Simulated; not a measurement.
# MgTe: stress in a strained cell

Aim: deform MgTe (zz strain of +3 %) and compute stress, forces and field gradients with LAPW, PAW and all-electron datasets made for the crystal.

Program: an electronic-structure code. Level of theory: DFT PBEsol, scalar-relativistic. These are calculated values, not measurements.

## Step 1: Starting point

Symmetry: P6_3mc, No. 186, hexagonal system. The conventional cell has a = 4.540 Å, b = 4.540 Å, c = 7.395 Å, α = 90.00°, β = 90.00°, γ = 120.00°. Mg (site symmetry 3m) is surrounded by 4 Te at 2.74 to 2.79 Å. Te (site symmetry 3m) is surrounded by 4 Mg at 2.74 to 2.79 Å.

Coordinates:

```cif
data_structure
_symmetry_space_group_name_H-M 'P6_3mc'
_symmetry_Int_Tables_number 186
_cell_length_a 4.5400
_cell_length_b 4.5400
_cell_length_c 7.3950
_cell_angle_alpha 90.000
_cell_angle_beta 90.000
_cell_angle_gamma 120.000
_cell_volume 132.00
loop_
_atom_site_label
_atom_site_type_symbol
_atom_site_symmetry_multiplicity
_atom_site_Wyckoff_symbol
_atom_site_fract_x
_atom_site_fract_y
_atom_site_fract_z
_atom_site_occupancy
Mg1 Mg 2 b 0.33333 0.66667 0.00000 1
Te1 Te 2 b 0.33333 0.66667 0.37000 1
```

The file gives the conventional cell by its symmetry; the runs use the cell typed in the input.

Atoms are numbered in the order of the input: Mg1, Mg2, Te3, Te4.

## Step 2: The deformed structure

Space group P6_3mc before, P6_3mc after.

## Step 3: Full-potential LAPW

input.yaml reads:

```yaml
crystal:
  lattice:
    - [4.5400020208, 0.0, 0.0]
    - [-2.2700010104, 3.9317570832, 0.0]
    - [0.0, 0.0, 7.61685]
  atoms:
    - { symbol: Mg, position: [0.3333333333, 0.6666666667, 0.0] }
    - { symbol: Mg, position: [0.6666666667, 0.3333333333, 0.5] }
    - { symbol: Te, position: [0.3333333333, 0.6666666667, 0.37] }
    - { symbol: Te, position: [0.6666666667, 0.3333333333, 0.87] }
kpoints:
  mp_grid: { grid: [9, 9, 5] }
  band_path:
    path:
      - [0.0, 0.0, 0.0]
      - [0.5, 0.0, 0.0]
      - [0.3333333333, 0.3333333333, 0.0]
      - [0.0, 0.0, 0.0]
      - [0.0, 0.0, 0.5]
      - [0.5, 0.0, 0.5]
      - [0.3333333333, 0.3333333333, 0.5]
      - [0.0, 0.0, 0.5]
      - [0.5, 0.0, 0.5]
    npoints: 5
scf:
  occupations: { method: fermi_dirac, width: 0.03 }
hamiltonian:
  xc: pbesol
  pseudopotentials: { kind: all_electron, lapw: { basis_error: 0.0005 } }
output:
  forces: true
  stress: true
  eigenvalues: true
```

Started as:

```
$ dft run input.yaml --threads 1 --pin off --max-ram 6144MiB --backend cpu --events-out ev --progress --plain --runs-dir out
```

Standard output:

```text
LAPW: plane waves up to 7.538 Å⁻¹, error target 5.0e-4 eV per atom; small_component_spin mean_spin; Mg in spheres of 1.283 Å, 10 of its electrons in bands, Dirac shells []; Te in spheres of 1.519 Å, 24 of its electrons in bands, Dirac shells []
Engine: dft
Pseudopotentials: kind: all_electron
Pseudopotential: Mg, LAPW, valence charge 10, Koelling and Harmon's equation, gaussian nucleus
Pseudopotential: Te, LAPW, valence charge 24, Koelling and Harmon's equation, gaussian nucleus
Functional definition: PBEsol
  exchange = pbesol_x
  correlation = pbesol_c
Crystal: 4 atoms, lattice volume = 135.962 Å³
Basis set: ecut = 216.46469739712177 eV, 1003 PW (Γ), exchange–correlation at level 2
Bands: 41, of which v1, the nominal top of the filled ones, is band 34 counted from 1 (33 counted from 0)
Symmetry: 12 space group operations
Space group: P63mc (ITA 186), of the structure as read, at distance tolerance 5.1e-5 Å
k-points: 36 of 405 (time reversal used)
Non-local potential: Mg, projectors of the file, none
Non-local potential: Te, projectors of the file, none
Initial density: superposition of atomic densities (chi_scale 0.1, normalization cell, long waves kept (reshape's long-wave potential 0.00 eV rms))
Initial wavefunctions: plane waves of lowest kinetic energy (no species holds an atomic orbital)
Functional: x = pbesol(κ = 0.804, μ = 0.12345679012345678), c = pbesol(β = 0.046)
iter 1 solved again at ethr=1.87e-3 eV; its pass at ethr=1.00e-1 eV (dr2=1.27e0 eV) is discarded
SCF iter   1: F=—  HF=-380494.851784 eV  |F-HF|=—  |Δ(HF+E_count)|=         —  Δρ=2.09e-2  dr2=1.27e0  ethr=1.87e-3  ⟨swp⟩=2.0  Hψ=9703  notcnv=0
preconditioner: auto → Resta (q_TF=auto, 2.431 Å⁻¹)  ε∞=3.0  [insulator: Δε(μ)=2.585 eV  Ē_g=9.086 eV  σ=0.030 eV  W_gap=1.00  n_scr=34 (ndim 8)  ℏωp=12.7 eV  f_vac=0.113  D(μ)=0.00/eV (n_scr^D=0)  ε∞_Penn≈3.0]
SCF iter   2: F=—  HF=-380494.533695 eV  |F-HF|=—  |Δ(HF+E_count)|=   3.18e-1  Δρ=1.14e-2  dr2=3.60e-1  ethr=1.87e-3  ⟨swp⟩=2.0  Hψ=4500  notcnv=0
iter 3 solved again at ethr=4.72e-5 eV; its pass at ethr=5.29e-4 eV (dr2=3.21e-2 eV) is discarded
SCF iter   3: F=—  HF=-380494.475137 eV  |F-HF|=—  |Δ(HF+E_count)|=   5.86e-2  Δρ=3.30e-3  dr2=3.21e-2  ethr=4.72e-5  ⟨swp⟩=2.0  Hψ=7530  notcnv=0
SCF iter   4: F=—  HF=-380494.478300 eV  |F-HF|=—  |Δ(HF+E_count)|=         —  Δρ=5.97e-4  dr2=5.12e-4  ethr=4.72e-5  ⟨swp⟩=2.0  Hψ=4445  notcnv=0
the basis was enlarged: its passes take 392.2 KiB over the memory plan, 1 of 1 planned eigensolver slots
SCF iter   5: F=—  HF=-380494.476823 eV  |F-HF|=—  |Δ(HF+E_count)|=   1.48e-3  Δρ=2.22e-4  dr2=1.23e-4  ethr=7.54e-7  ⟨swp⟩=3.0  Hψ=4505  notcnv=0
SCF iter   6: F=—  HF=-380494.477000 eV  |F-HF|=—  |Δ(HF+E_count)|=   1.77e-4  Δρ=8.92e-5  dr2=2.25e-5  ethr=1.81e-7  ⟨swp⟩=3.0  Hψ=4444  notcnv=0
SCF iter   7: F=—  HF=-380494.477046 eV  |F-HF|=—  |Δ(HF+E_count)|=   4.63e-5  Δρ=2.62e-5  dr2=2.17e-6  ethr=3.31e-8  ⟨swp⟩=3.0  Hψ=4497  notcnv=0
SCF iter   8: F=-380494.477050 eV  HF=-380494.477050 eV  |F-HF|=9.09e-8  |Δ(HF+E_count)|=   4.29e-6  Δρ=5.77e-6  dr2=6.96e-8  ethr=3.19e-9  ⟨swp⟩=3.0  Hψ=4536  notcnv=0
SCF 1 converged in 8 iterations: F = -380494.477050 eV  dr2 = 6.96e-8
the search or the solves at the SCF's close seem to have found levels that the self-consistency loop had missed (the run counts 1). By its estimate they hold under 1e-12 electrons; where the run keeps them, the occupations were computed again with them
NSCF: frozen V_eff on 41 k-points
SCF converged after 8 iterations
Free energy (F): -380494.477050 eV
Harris-Foulkes:  -380494.477050 eV  (|F-HF|=9.09e-8)
Internal energy: -380494.477050 eV  (E = F + TS)
E sigma→0 (E₀):  -380494.477050 eV
Fermi energy:    6.272680 eV
--- Per-component energies (eV) ---
  E_band       = -3133.243091
  E_kinetic    = 401206.495218
  E_xc         = -10295.137609
  E_electrostatic = -771405.834659  (all electrons and nuclei)
  E_smearing   = -0.000000  (= −TS)
  E_closure    = 0.000000  (closes the sum)
  E_atoms      = -380480.728378  (free atoms, spherical and without spin; not in F)
  Σ components = -380494.477050   (vs F -380494.477050, Δ=0.00e0)
  Basis errors (estimates in eV, not in F): energy 2.3e-4 per atom: plane waves 2.1e-4 (1.2e-4 summed), levels above the bands 7.1e-76, relativity 7.6e-9, radial functions 2.2e-5, core shells 2.9e-10; eigenvalues (radial functions only) 6.6e-7; not estimated: angular momenta, meshes, grids; target (lapw.basis_error) 5.0e-4; muffin-tin radii Mg 1.283 Å, Te 1.519 Å
--- Forces (eV/Å), atoms counted from 1 ---
  atom   1  Mg     0.00000000    -0.00000000    -0.02326184
  atom   2  Mg     0.00000000     0.00000000    -0.02326184
  atom   3  Te     0.00000000     0.00000000     0.02325368
  atom   4  Te     0.00000000    -0.00000000     0.02325368
  max |Σ_I F_I| component: 1.63e-5 eV/Å
--- Stress (GPa, compression-positive) ---
       -0.351265       0.000000       0.000000
        0.000000      -0.351265       0.000000
        0.000000      -0.000000      -1.265147
  P = ⅓ Tr σ = -0.6559 GPa (-6.559 kbar)
--- Band table (eV; the first three rows and the last of 36) ---
  k-point 0: bands = ["-152.4082", "-152.4082", "-102.5164", "-102.5164", "-102.5097", "-102.5097", "-102.5097", "-102.5097", "-69.7088", "-69.7088", "-36.6561", "-36.6561", "-36.6561", "-36.6561", "-36.6547", "-36.6546", "-29.9698", "-29.9696", "-29.9655", "-29.9655", "-29.9653", "-29.9653", "-29.9567", "-29.9567", "-29.9565", "-29.9565", "-5.1445", "-4.5975", "1.7965", "4.7064", "4.7064", "4.9496", "5.1360", "5.1360", "7.3648", "8.1640", "10.4377", "10.4377", "10.4947", "11.3609", "11.3609"]
  k-point 1: bands = ["-152.4082", "-152.4082", "-102.5164", "-102.5164", "-102.5097", "-102.5097", "-102.5097", "-102.5097", "-69.7088", "-69.7088", "-36.6561", "-36.6561", "-36.6561", "-36.6561", "-36.6547", "-36.6546", "-29.9697", "-29.9696", "-29.9655", "-29.9655", "-29.9653", "-29.9653", "-29.9567", "-29.9567", "-29.9566", "-29.9566", "-5.0991", "-4.6583", "2.0056", "4.3991", "4.7438", "4.7438", "5.0910", "5.0910", "7.8993", "8.2493", "10.3427", "10.4581", "10.4581", "11.1762", "11.1762"]
  k-point 2: bands = ["-152.4082", "-152.4082", "-102.5164", "-102.5164", "-102.5097", "-102.5097", "-102.5097", "-102.5097", "-69.7088", "-69.7088", "-36.6561", "-36.6561", "-36.6561", "-36.6561", "-36.6547", "-36.6547", "-29.9697", "-29.9696", "-29.9654", "-29.9654", "-29.9654", "-29.9654", "-29.9567", "-29.9567", "-29.9566", "-29.9566", "-4.9746", "-4.8072", "2.5902", "3.4456", "4.8451", "4.8451", "4.9775", "4.9775", "8.4585", "8.5156", "10.4416", "10.5758", "10.5758", "10.8370", "10.8370"]
  k-point 35: bands = ["-152.4082", "-152.4082", "-102.5164", "-102.5164", "-102.5097", "-102.5097", "-102.5097", "-102.5097", "-69.7088", "-69.7088", "-36.6562", "-36.6562", "-36.6562", "-36.6562", "-36.6546", "-36.6546", "-29.9693", "-29.9693", "-29.9657", "-29.9657", "-29.9654", "-29.9654", "-29.9564", "-29.9564", "-29.9564", "-29.9564", "-4.4037", "-4.4037", "2.2128", "2.2128", "3.0282", "3.3023", "4.3130", "4.3130", "8.9212", "8.9212", "9.5046", "10.4672", "11.7464", "11.7464", "12.4930"]
```

It took 68 s on 1 thread of Arm Neoverse V2, shared host; peak memory 0.46 GiB.

This run gives: pressure -0.66 GPa; gap 2.23 eV, direct at Γ; largest force 0.023 eV/Å.

## Step 4: Frozen-core PAW

input.yaml reads:

```yaml
crystal:
  lattice:
    - [4.5400020208, 0.0, 0.0]
    - [-2.2700010104, 3.9317570832, 0.0]
    - [0.0, 0.0, 7.61685]
  atoms:
    - { symbol: Mg, position: [0.3333333333, 0.6666666667, 0.0] }
    - { symbol: Mg, position: [0.6666666667, 0.3333333333, 0.5] }
    - { symbol: Te, position: [0.3333333333, 0.6666666667, 0.37] }
    - { symbol: Te, position: [0.6666666667, 0.3333333333, 0.87] }
kpoints:
  mp_grid: { grid: [9, 9, 5] }
scf:
  occupations: { method: fermi_dirac, width: 0.03 }
hamiltonian:
  xc: pbesol
  pseudopotentials: { kind: paw }
output:
  forces: true
  stress: true
  eigenvalues: true
  efg: { contact_densities: true }
```

Started as:

```
$ dft run input.yaml --threads 1 --pin off --max-ram 6144MiB --backend cpu --events-out ev --progress --plain --runs-dir out
```

Standard output:

```text
Te: output.efg is read without spin–orbit coupling, which moves field gradients at and beside such atoms by some per cent and up to a factor of two; PAW files take it under magnetization.noncollinear and magnetization.spin_orbit
[... 1 set-up line as earlier in the session ...]
Pseudopotentials: kind: paw
Pseudopotential: Mg, paw, valence charge 10, recommended cutoff 420 eV (normal)
Pseudopotential: Te, paw, valence charge 16, recommended cutoff 420 eV (normal)
[... 3 set-up lines as earlier in the session ...]
Crystal: 4 atoms, lattice volume = 135.962 Å³
Basis set: ecut = 420 eV, 2647 PW (Γ), exchange–correlation on 64×64×108 points (8 copies of the dense FFT grid, shifted against one another)
Bands: 32, of which v1, the nominal top of the filled ones, is band 26 counted from 1 (25 counted from 0)
[... 2 set-up lines as earlier in the session ...]
k-points: 36 of 405 (time reversal used)
Non-local potential: Mg, projectors of the file, l = 0: 3, l = 1: 2, l = 2: 1
Non-local potential: Te, projectors of the file, l = 0: 2, l = 1: 2, l = 2: 2, l = 3: 2
PAW form: soft (Blöchl's): semilocal exchange-correlation on the pseudo side does not see the compensation charge
PAW frozen core: Mg, regenerated for the run's functional, and the local potential with it (the file was generated under x = pbe(κ = 0.804, μ = 0.2195149727645171), c = pbe(β = 0.06672455060314922))
PAW frozen core: Te, regenerated for the run's functional, and the local potential with it (the file was generated under x = pbe(κ = 0.804, μ = 0.2195149727645171), c = pbe(β = 0.06672455060314922))
PAW one-centre angular grid: Mg, 110 points (default); XC on 64 Gauss nodes
PAW one-centre angular grid: Te, 590 points (default); XC on 64 Gauss nodes
Initial density: superposition of atomic densities (neutral atoms: chi_scale 0, normalization atom), corrected by the library's trained network
Initial wavefunctions: pseudopotential atomic-orbital guess
[... 1 set-up line as earlier in the session ...]
SCF iter   1: F=—  HF=-17630.424103 eV  |F-HF|=—  |Δ(HF+E_count)|=         —  Δρ=2.13e-3  dr2=7.80e-3  ethr=1.77e-3  ⟨swp⟩=8.1  Hψ=5717  notcnv=0
preconditioner: auto → Resta (q_TF=auto, 2.324 Å⁻¹)  ε∞=3.3  [insulator: Δε(μ)=2.223 eV  Ē_g=8.471 eV  σ=0.030 eV  W_gap=1.00  n_scr=34 (ndim 8)  ℏωp=12.7 eV  f_vac=0.112  D(μ)=0.00/eV (n_scr^D=0)  ε∞_Penn≈3.3]
SCF iter   2: F=—  HF=-17630.420487 eV  |F-HF|=—  |Δ(HF+E_count)|=   3.62e-3  Δρ=1.10e-3  dr2=2.42e-3  ethr=1.50e-5  ⟨swp⟩=2.5  Hψ=2358  notcnv=0  defer=47
SCF iter   3: F=—  HF=-17630.420306 eV  |F-HF|=—  |Δ(HF+E_count)|=   1.81e-4  Δρ=2.55e-4  dr2=1.30e-4  ethr=4.65e-6  ⟨swp⟩=3.0  Hψ=2034  notcnv=0  defer=17
automatic band count: iteration 3 solves 31 bands in place of 32: the levels show a gap, and the empty bands left out lie too high to hold charge; the band table lists the bands solved (type scf.n_extra_bands for more)
SCF iter   4: F=—  HF=-17630.420362 eV  |F-HF|=—  |Δ(HF+E_count)|=   5.59e-5  Δρ=1.12e-4  dr2=2.98e-5  ethr=2.50e-7  ⟨swp⟩=2.0  Hψ=1744  notcnv=0  defer=17
SCF iter   5: F=—  HF=-17630.420347 eV  |F-HF|=—  |Δ(HF+E_count)|=   1.54e-5  Δρ=2.98e-5  dr2=1.51e-6  ethr=5.74e-8  ⟨swp⟩=2.0  Hψ=1960  notcnv=0  defer=17
SCF iter   6: F=—  HF=-17630.420350 eV  |F-HF|=—  |Δ(HF+E_count)|=   3.14e-6  Δρ=9.11e-6  dr2=1.47e-7  ethr=2.90e-9  ⟨swp⟩=2.1  Hψ=1492  notcnv=0  defer=17
SCF iter   7: F=-17630.420350 eV  HF=-17630.420350 eV  |F-HF|=2.00e-8  |Δ(HF+E_count)|=   2.66e-7  Δρ=2.16e-6  dr2=9.30e-9  ethr=1.92e-10  ⟨swp⟩=8.5  Hψ=4919  notcnv=0
SCF 1 converged in 7 iterations: F = -17630.420350 eV  dr2 = 9.30e-9
SCF converged after 7 iterations
Free energy (F): -17630.420350 eV
Harris-Foulkes:  -17630.420350 eV  (|F-HF|=2.00e-8)
Internal energy: -17630.420350 eV  (E = F + TS)
E sigma→0 (E₀):  -17630.420350 eV
Fermi energy:    5.355177 eV
--- Per-component energies (eV) ---
  E_band       = -1340.802451
  E_kinetic    = 513.063949
  E_local      = -6649.208367  (includes V_loc(G=0)·N_el)
  E_nonlocal   = -422.096175
  E_hartree    = 3158.763592
  E_xc         = -303.652268
  E_vxc        = -282.253238  (∫ρ·V_xc dr)
  E_paw        = -9733.963325  (= ΣΔE_a)
  E_vpaw       = -817.838495  (= ΣTr[D̂ρ^β])
  E_aug_tail   = -0.000345  (compensation charges beyond the density's cutoff)
  E_ewald      = -4194.194766
  E_core_change = 0.867355  (= ΣΔE_core)
  E_smearing   = -0.000000  (= −TS)
  E_closure    = 0.000000  (closes the sum)
  Σ components = -17630.420350   (vs F -17630.420350, Δ=0.00e0)
--- Forces (eV/Å), atoms counted from 1 ---
  atom   1  Mg     0.00000000    -0.00000000    -0.02311221
  atom   2  Mg     0.00000000     0.00000000    -0.02311221
  atom   3  Te    -0.00000000     0.00000000     0.02314952
  atom   4  Te     0.00000000    -0.00000000     0.02314952
  max |Σ_I F_I| component: 7.46e-5 eV/Å
--- Stress (GPa, compression-positive) ---
       -0.344997       0.000000       0.000000
        0.000000      -0.344997      -0.000000
       -0.000000       0.000000      -1.260210
  P = ⅓ Tr σ = -0.6501 GPa (-6.501 kbar)
--- PAW observables at the nuclei: V_zz in 10²¹ V/m², potentials from the cell's mean, atoms counted from 1 ---
  atom   1  Mg V_zz =    +0.006500   η = 0.0000   by run symmetry: allowed
            electrostatic potential = -1098.815648 V   contact ρ = 7764.115437 e/Å³
  atom   2  Mg V_zz =    +0.006500   η = 0.0000   by run symmetry: allowed
            electrostatic potential = -1098.815648 V   contact ρ = 7764.115437 e/Å³
  atom   3  Te V_zz =    +2.678831   η = 0.0000   by run symmetry: allowed
            electrostatic potential = -8643.565220 V   contact ρ = 1466622.343482 e/Å³
  atom   4  Te V_zz =    +2.678831   η = 0.0000   by run symmetry: allowed
            electrostatic potential = -8643.565220 V   contact ρ = 1466622.343482 e/Å³
--- Band table (eV; the first three rows and the last of 36) ---
  k-point 0: bands = ["-70.5979", "-70.5979", "-37.5398", "-37.5398", "-37.5398", "-37.5398", "-37.5383", "-37.5382", "-30.8951", "-30.8949", "-30.8904", "-30.8904", "-30.8902", "-30.8902", "-30.8814", "-30.8814", "-30.8812", "-30.8812", "-6.0626", "-5.5156", "0.8794", "3.7893", "3.7893", "4.0321", "4.2188", "4.2188", "6.4470", "7.2465", "9.5236", "9.5236", "9.5804"]
  k-point 1: bands = ["-70.5979", "-70.5979", "-37.5398", "-37.5398", "-37.5398", "-37.5398", "-37.5383", "-37.5382", "-30.8951", "-30.8949", "-30.8904", "-30.8904", "-30.8902", "-30.8902", "-30.8814", "-30.8814", "-30.8813", "-30.8813", "-6.0173", "-5.5763", "1.0884", "3.4818", "3.8267", "3.8267", "4.1738", "4.1738", "6.9813", "7.3318", "9.4275", "9.5439", "9.5439"]
  k-point 2: bands = ["-70.5979", "-70.5979", "-37.5398", "-37.5398", "-37.5398", "-37.5398", "-37.5383", "-37.5382", "-30.8951", "-30.8950", "-30.8904", "-30.8904", "-30.8903", "-30.8903", "-30.8814", "-30.8814", "-30.8813", "-30.8813", "-5.8928", "-5.7253", "1.6730", "2.5284", "3.9280", "3.9280", "4.0603", "4.0603", "7.5409", "7.5977", "9.5249", "9.6614", "9.6614"]
  k-point 35: bands = ["-70.5979", "-70.5979", "-37.5399", "-37.5399", "-37.5399", "-37.5399", "-37.5382", "-37.5382", "-30.8946", "-30.8946", "-30.8906", "-30.8906", "-30.8904", "-30.8903", "-30.8811", "-30.8811", "-30.8811", "-30.8811", "-5.3218", "-5.3218", "1.2960", "1.2960", "2.1111", "2.3852", "3.3957", "3.3957", "8.0041", "8.0041", "8.5889", "9.5513", "10.8276"]
```

Wall time 13 s (1 thread of Arm Neoverse V2, shared host); peak memory 0.42 GiB.


(Part 1 of 2 ends here.)
